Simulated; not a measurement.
# HfSeS: a strain scan

This session takes HfSeS and sets out to strain the cell along the Voigt pattern (0, 0, 1, 0, 0, 0).

Program: an electronic-structure code. Level of theory: DFT LDA, scalar-relativistic, plane waves, PAW. These are calculated values, not measurements.

## Step 1: The system as given

Symmetry: P3m1, No. 156, trigonal system. The conventional cell has a = 3.702 Å, b = 3.702 Å, c = 6.283 Å, α = 90.00°, β = 90.00°, γ = 120.00°. Hf (site symmetry 3m) is surrounded by 3 S at 2.54 Å and 3 Se at 2.67 Å. Se (site symmetry 3m) is surrounded by 3 Hf at 2.67 Å. S (site symmetry 3m) has 3 Hf at 2.54 Å as nearest neighbours.

Coordinates:

```
Hf Se S
1.0
     3.70204    0.00000    0.00000
    -1.85102    3.20606    0.00000
     0.00000    0.00000    6.28316
Hf Se S
1 1 1
Direct
  0.66667 0.33333 0.98812
  0.00000 0.00000 0.24248
  0.33333 0.66667 0.76939
```

The structure comes from the Materials Project (structure only).

## Step 2: A first look at the start

Contents of input.yaml:

```yaml
crystal:
  lattice:
    - [3.7020407655, 0.0, 0.0]
    - [-1.8510203827, 3.2060613488, 0.0]
    - [0.0, 0.0, 6.2831612907]
  atoms:
    - { symbol: Hf, position: [0.66666667, 0.33333333, 0.98812109] }
    - { symbol: Se, position: [0.0, 0.0, 0.24248426] }
    - { symbol: S, position: [0.33333333, 0.66666667, 0.76939465] }
basis:
  ecutwfc: 420
kpoints:
  mp_grid: { grid: [6, 6, 4] }
hamiltonian:
  xc: lda
scf:
  occupations: { method: gaussian, width: 0.1 }
output:
  forces: true
  stress: true
  eigenvalues: true
```

The run is started by

```
$ dft run input.yaml --threads 1 --pin off --max-ram 1228MiB --backend cpu --events-out ev --progress --plain --runs-dir out
```

What it wrote, shortened:

```text
[...]
SCF converged after 8 iterations
Free energy (F): -21733.914779 eV
[...]
E sigma→0 (E₀):  -21733.914779 eV
Entropy (-TS):   -0.000000 eV (-0.000 meV/atom)
Fermi energy:    9.288834 eV
[...]
--- Forces (eV/Å), atoms counted from 1 ---
  atom   1  Hf    -0.00000000     0.00000000    -0.06521677
  atom   2  Se     0.00000000    -0.00000000    -0.17181006
  atom   3  S     -0.00000000     0.00000000     0.23691891
[...]
--- Stress (GPa, compression-positive) ---
       -4.095244       0.000000      -0.000000
        0.000000      -4.095244       0.000000
       -0.000000       0.000000      -2.712928
  P = ⅓ Tr σ = -3.6345 GPa (-36.345 kbar)
--- Band table (eV; the first three rows and the last of 24) ---
[...]
```

Run time: 5.2 s. Hardware: 1 thread of an x86-64 CPU, shared host; peak memory 0.39 GiB.

The cell is taken as given, not relaxed at this level.

## Step 3: The reference: the undisturbed cell on the scan's mesh

Contents of input.yaml:

```yaml
crystal:
  lattice:
    - [3.7020407655, 0.0, 0.0]
    - [-1.8510203827, 3.2060613488, 0.0]
    - [0.0, 0.0, 6.2831612907]
  atoms:
    - { symbol: Hf, position: [0.6666666667, 0.3333333333, 0.98812109] }
    - { symbol: Se, position: [0.0, 0.0, 0.24248426] }
    - { symbol: S, position: [0.3333333333, 0.6666666667, 0.76939465] }
basis:
  ecutwfc: 420
kpoints:
  mp_grid: { grid: [9, 9, 6] }
hamiltonian:
  xc: lda
scf:
  occupations: { method: gaussian, width: 0.05 }
output:
  forces: true
  stress: true
  eigenvalues: true
```

The run is started by

```
$ dft run input.yaml --threads 1 --pin off --max-ram 1228MiB --backend cpu --events-out ev --progress --plain --runs-dir out
```

What it wrote, shortened:

```text
Warning: RAYON_NUM_THREADS=1 ignored (pool sized by the plan → 1); use --threads N
[...]
Pseudopotentials: kind: paw
Pseudopotential: Hf, paw, valence charge 26, recommended cutoff 420 eV (normal), Hf.paw
Pseudopotential: Se, paw, valence charge 16, recommended cutoff 420 eV (normal), Se.paw
Pseudopotential: S, paw, valence charge 6, recommended cutoff 420 eV (normal), S.paw
Functional definition: SPW92
[...]
Crystal: 3 atoms, lattice volume = 74.575 Å³
Basis set: ecut = 420 eV, 1461 PW (Γ)
Bands: 29, of which v1, the nominal top of the filled ones, is band 24 counted from 1 (23 counted from 0)
Symmetry: 6 space group operations
Space group: P3m1 (ITA 156), of the structure as read, at distance tolerance 4.2e-5 Å
k-points: 62 of 486 (time reversal used)
[...]
SCF iter   1: F=—  HF=-21733.941310 eV  |F-HF|=—  |Δ(HF+E_count)|=         —  Δρ=6.18e-3  dr2=4.50e-2  ethr=1.77e-3  ⟨swp⟩=5.7  Hψ=6789  notcnv=0
[...]
SCF iter   8: F=-21733.931264 eV  HF=-21733.931264 eV  |F-HF|=4.03e-8  |Δ(HF+E_count)|=   9.31e-8  Δρ=5.09e-6  dr2=2.41e-8  ethr=2.08e-10  ⟨swp⟩=4.1  Hψ=6396  notcnv=0
[...]
SCF converged after 8 iterations
Free energy (F): -21733.931264 eV
[...]
E sigma→0 (E₀):  -21733.931264 eV
Fermi energy:    9.298372 eV
[...]
--- Forces (eV/Å), atoms counted from 1 ---
  atom   1  Hf     0.00000000     0.00000000    -0.07799395
  atom   2  Se    -0.00000000    -0.00000000    -0.15269775
  atom   3  S     -0.00000000     0.00000000     0.23054368
[...]
--- Stress (GPa, compression-positive) ---
       -4.286856       0.000000      -0.000000
        0.000000      -4.286856       0.000000
       -0.000000       0.000000      -2.625426
  P = ⅓ Tr σ = -3.7330 GPa (-37.330 kbar)
--- Band table (eV; the first three rows and the last of 62) ---
[...]
```

It took 14 s on 1 thread of an x86-64 CPU, shared host; peak memory 0.46 GiB.

The reference gives a free energy of -21733.9313 eV, pressure -3.73 GPa, largest force 0.231 eV/Å and gap on the mesh 0.67 eV.

## Step 4: Next: a strain scan

The cell is strained by ε times the Voigt pattern (0, 0, 1, 0, 0, 0) (xx, yy, zz, yz, xz, xy; engineering shear), with fractional coordinates fixed (clamped ions). The stress on the pattern is the sum of the stress components weighted by it, tension positive.

## Step 5: ε = -0.1500

Changes to input.yaml since step 3:

```diff
@@ -4,3 +4,3 @@
     - [-1.8510203827, 3.2060613488, 0.0]
-    - [0.0, 0.0, 6.2831612907]
+    - [0.0, 0.0, 5.3406870971]
   atoms:
```

The run is started by

```
$ dft run input.yaml --threads 1 --pin off --max-ram 1228MiB --backend cpu --events-out ev --progress --plain --runs-dir out
```

What it wrote, shortened:

```text
Warning: RAYON_NUM_THREADS=1 ignored (pool sized by the plan → 1); use --threads N
[...]
[... 5 set-up lines as earlier in the session ...]
[...]
Crystal: 3 atoms, lattice volume = 63.388 Å³
Basis set: ecut = 420 eV, 1241 PW (Γ)
Bands: 29, of which v1, the nominal top of the filled ones, is band 24 counted from 1 (23 counted from 0)
[... 1 set-up line as earlier in the session ...]
Space group: P3m1 (ITA 156), of the structure as read, at distance tolerance 4.0e-5 Å
k-points: 62 of 486 (time reversal used)
[...]
SCF iter   1: F=—  HF=-21733.501888 eV  |F-HF|=—  |Δ(HF+E_count)|=         —  Δρ=6.10e-3  dr2=2.74e-2  ethr=1.77e-3  ⟨swp⟩=5.8  Hψ=7017  notcnv=0
[...]
SCF iter   7: F=-21733.495107 eV  HF=-21733.495107 eV  |F-HF|=4.58e-8  |Δ(HF+E_count)|=   1.56e-7  Δρ=6.59e-6  dr2=4.09e-8  ethr=2.08e-10  ⟨swp⟩=7.8  Hψ=9261  notcnv=0
[...]
SCF converged after 7 iterations
Free energy (F): -21733.495107 eV
[...]
E sigma→0 (E₀):  -21733.495107 eV
Fermi energy:    12.296530 eV
[...]
--- Forces (eV/Å), atoms counted from 1 ---
  atom   1  Hf     0.00000000     0.00000000    -0.53385265
  atom   2  Se    -0.00000000    -0.00000000     2.54917691
  atom   3  S      0.00000000     0.00000000    -2.01523333
[...]
--- Stress (GPa, compression-positive) ---
        8.926702       0.000000      -0.000000
        0.000000       8.926702      -0.000000
       -0.000000       0.000000      16.233674
  P = ⅓ Tr σ = 11.3624 GPa (113.624 kbar)
--- Band table (eV; the first three rows and the last of 62) ---
[...]
```

Wall time 12 s (1 thread of an x86-64 CPU, shared host); peak memory 0.45 GiB.

## Step 6: Point ε = 0.1125

Changes to input.yaml since step 5:

```diff
@@ -4,3 +4,3 @@
     - [-1.8510203827, 3.2060613488, 0.0]
-    - [0.0, 0.0, 5.3406870971]
+    - [0.0, 0.0, 6.9900169359]
   atoms:
```

The run is started by

```
$ dft run input.yaml --threads 1 --pin off --max-ram 1228MiB --backend cpu --events-out ev --progress --plain --runs-dir out
```

What it wrote, shortened:

```text
[...]
SCF converged after 8 iterations
Free energy (F): -21733.505558 eV
[...]
E sigma→0 (E₀):  -21733.505557 eV
Entropy (-TS):   -0.000001 eV (-0.000 meV/atom)
Fermi energy:    7.828603 eV
[...]
--- Forces (eV/Å), atoms counted from 1 ---
  atom   1  Hf    -0.00000000     0.00000000     0.13006720
  atom   2  Se    -0.00000000     0.00000000    -1.92535420
  atom   3  S      0.00000000    -0.00000000     1.79515692
[...]
--- Stress (GPa, compression-positive) ---
       -8.229121       0.000000      -0.000000
        0.000000      -8.229121       0.000000
       -0.000000       0.000000     -13.205897
  P = ⅓ Tr σ = -9.8880 GPa (-98.880 kbar)
--- Band table (eV; the first three rows and the last of 62) ---
[...]
```

Wall time 13 s (1 thread of an x86-64 CPU, shared host); peak memory 0.47 GiB.

## Step 7: ε = -0.0750

Changes to input.yaml since step 6:

```diff
@@ -4,3 +4,3 @@
     - [-1.8510203827, 3.2060613488, 0.0]
-    - [0.0, 0.0, 6.9900169359]
+    - [0.0, 0.0, 5.8119241939]
   atoms:
```

The run is started by

```
$ dft run input.yaml --threads 1 --pin off --max-ram 1228MiB --backend cpu --events-out ev --progress --plain --runs-dir out
```

What it wrote, shortened:

```text
Warning: RAYON_NUM_THREADS=1 ignored (pool sized by the plan → 1); use --threads N
[...]
[... 5 set-up lines as earlier in the session ...]
[...]
Crystal: 3 atoms, lattice volume = 68.982 Å³
Basis set: ecut = 420 eV, 1387 PW (Γ)
Bands: 29, of which v1, the nominal top of the filled ones, is band 24 counted from 1 (23 counted from 0)
[... 1 set-up line as earlier in the session ...]
Space group: P3m1 (ITA 156), of the structure as read, at distance tolerance 4.1e-5 Å
k-points: 62 of 486 (time reversal used)
[...]
SCF iter   1: F=—  HF=-21733.886205 eV  |F-HF|=—  |Δ(HF+E_count)|=         —  Δρ=6.28e-3  dr2=4.04e-2  ethr=1.77e-3  ⟨swp⟩=5.7  Hψ=6866  notcnv=0
[...]
SCF iter   8: F=-21733.876925 eV  HF=-21733.876925 eV  |F-HF|=3.13e-9  |Δ(HF+E_count)|=   3.00e-8  Δρ=3.22e-6  dr2=1.09e-8  ethr=2.08e-10  ⟨swp⟩=5.0  Hψ=6678  notcnv=0
[...]
SCF converged after 8 iterations
Free energy (F): -21733.876925 eV
[...]
E sigma→0 (E₀):  -21733.876925 eV
Fermi energy:    10.602134 eV
[...]
--- Forces (eV/Å), atoms counted from 1 ---
  atom   1  Hf     0.00000000    -0.00000000    -0.28553720
  atom   2  Se    -0.00000000     0.00000000     1.18554538
  atom   3  S      0.00000000    -0.00000000    -0.90008050
[...]
--- Stress (GPa, compression-positive) ---
        0.824920       0.000000       0.000000
        0.000000       0.824920      -0.000000
        0.000000       0.000000       5.971805
  P = ⅓ Tr σ = 2.5405 GPa (25.405 kbar)
--- Band table (eV; the first three rows and the last of 62) ---
[...]
```

Run time: 14 s. Hardware: 1 thread of an x86-64 CPU, shared host; peak memory 0.44 GiB.

## Step 8: ε = 0.0375

Changes to input.yaml since step 7:

```diff
@@ -4,3 +4,3 @@
     - [-1.8510203827, 3.2060613488, 0.0]
-    - [0.0, 0.0, 5.8119241939]
+    - [0.0, 0.0, 6.5187798391]
   atoms:
```

The run is started by

```
$ dft run input.yaml --threads 1 --pin off --max-ram 1228MiB --backend cpu --events-out ev --progress --plain --runs-dir out
```

What it wrote, shortened:

```text
Warning: RAYON_NUM_THREADS=1 ignored (pool sized by the plan → 1); use --threads N
[...]
[... 5 set-up lines as earlier in the session ...]
[...]
Crystal: 3 atoms, lattice volume = 77.371 Å³
Basis set: ecut = 420 eV, 1533 PW (Γ)
Bands: 29, of which v1, the nominal top of the filled ones, is band 24 counted from 1 (23 counted from 0)
[... 1 set-up line as earlier in the session ...]
Space group: P3m1 (ITA 156), of the structure as read, at distance tolerance 4.3e-5 Å
k-points: 62 of 486 (time reversal used)
[...]
SCF iter   1: F=—  HF=-21733.861801 eV  |F-HF|=—  |Δ(HF+E_count)|=         —  Δρ=6.05e-3  dr2=4.58e-2  ethr=1.77e-3  ⟨swp⟩=5.4  Hψ=6732  notcnv=0
[...]
SCF iter   8: F=-21733.851723 eV  HF=-21733.851723 eV  |F-HF|=7.90e-8  |Δ(HF+E_count)|=   1.06e-7  Δρ=6.72e-6  dr2=3.33e-8  ethr=2.08e-10  ⟨swp⟩=8.4  Hψ=7419  notcnv=0
[...]
SCF converged after 8 iterations
Free energy (F): -21733.851723 eV
[...]
E sigma→0 (E₀):  -21733.851723 eV
Fermi energy:    8.765466 eV
[...]
--- Forces (eV/Å), atoms counted from 1 ---
  atom   1  Hf    -0.00000000     0.00000000     0.00773737
  atom   2  Se     0.00000000     0.00000000    -0.78312663
  atom   3  S     -0.00000000     0.00000000     0.77525742
[...]
--- Stress (GPa, compression-positive) ---
       -6.012534       0.000000       0.000000
        0.000000      -6.012534       0.000000
        0.000000       0.000000      -6.439226
  P = ⅓ Tr σ = -6.1548 GPa (-61.548 kbar)
--- Band table (eV; the first three rows and the last of 62) ---
[...]
```

It took 14 s on 1 thread of an x86-64 CPU, shared host; peak memory 0.45 GiB.

## Step 9: ε = 0.1500

Changes to input.yaml since step 8:

```diff
@@ -4,3 +4,3 @@
     - [-1.8510203827, 3.2060613488, 0.0]
-    - [0.0, 0.0, 6.5187798391]
+    - [0.0, 0.0, 7.2256354843]
   atoms:
```

The run is started by

```
$ dft run input.yaml --threads 1 --pin off --max-ram 1228MiB --backend cpu --events-out ev --progress --plain --runs-dir out
```

What it wrote, shortened:

```text
[...]
SCF converged after 9 iterations
Free energy (F): -21733.248826 eV
[...]
E sigma→0 (E₀):  -21733.248683 eV
Entropy (-TS):   -0.000287 eV (-0.096 meV/atom)
Fermi energy:    7.412389 eV
[...]
--- Forces (eV/Å), atoms counted from 1 ---
  atom   1  Hf    -0.00000000     0.00000000     0.15886545
  atom   2  Se     0.00000000     0.00000000    -2.42140586
  atom   3  S     -0.00000000     0.00000000     2.26254060
[...]
--- Stress (GPa, compression-positive) ---
       -8.871820       0.000000       0.000000
        0.000000      -8.871820       0.000000
        0.000000       0.000000     -16.155411
  P = ⅓ Tr σ = -11.2997 GPa (-112.997 kbar)
--- Band table (eV; the first three rows and the last of 62) ---
[...]
```

Run time: 15 s. Hardware: 1 thread of an x86-64 CPU, shared host; peak memory 0.47 GiB.

## Step 10: All points together

Collected from the runs (energy zero: the undisturbed cell):

```
      ε  ΔE (meV/atom)  stress on the pattern (GPa)  pressure (GPa)  gap on the mesh (eV)
-0.1500          145.4                       -16.23            11.4                  0.76
-0.0750           18.1                        -5.97             2.5                  0.82
 0.0000            0.0                         2.63            -3.7                  0.67
 0.0375           26.5                         6.44            -6.2                  0.52
 0.1125          141.9                        13.21            -9.9                  0.25
 0.1500          227.5                        16.16           -11.3                  0.11
```

## Step 11: Outcome

| quantity | value |
| --- | --- |
| slope of the stress at ε = 0, from the points at -0.0750, 0 and 0.0375 | 106 GPa |

What this shows: From the stress slope, C33 is about 106 GPa with the ions clamped; letting the atoms relax could not make it stiffer. The step is wide, so higher orders mix in. The reference stands under -3.7 GPa, so this is no zero-stress constant. No sampled point lies below the undisturbed cell. The gap on the mesh stays between 0.11 and 0.82 eV. These runs have no spin-orbit coupling; with Hf it would split and shift bands. Layers here are held mostly by dispersion, which this level lacks, so their spacing and the stiffness across them are unreliable there.
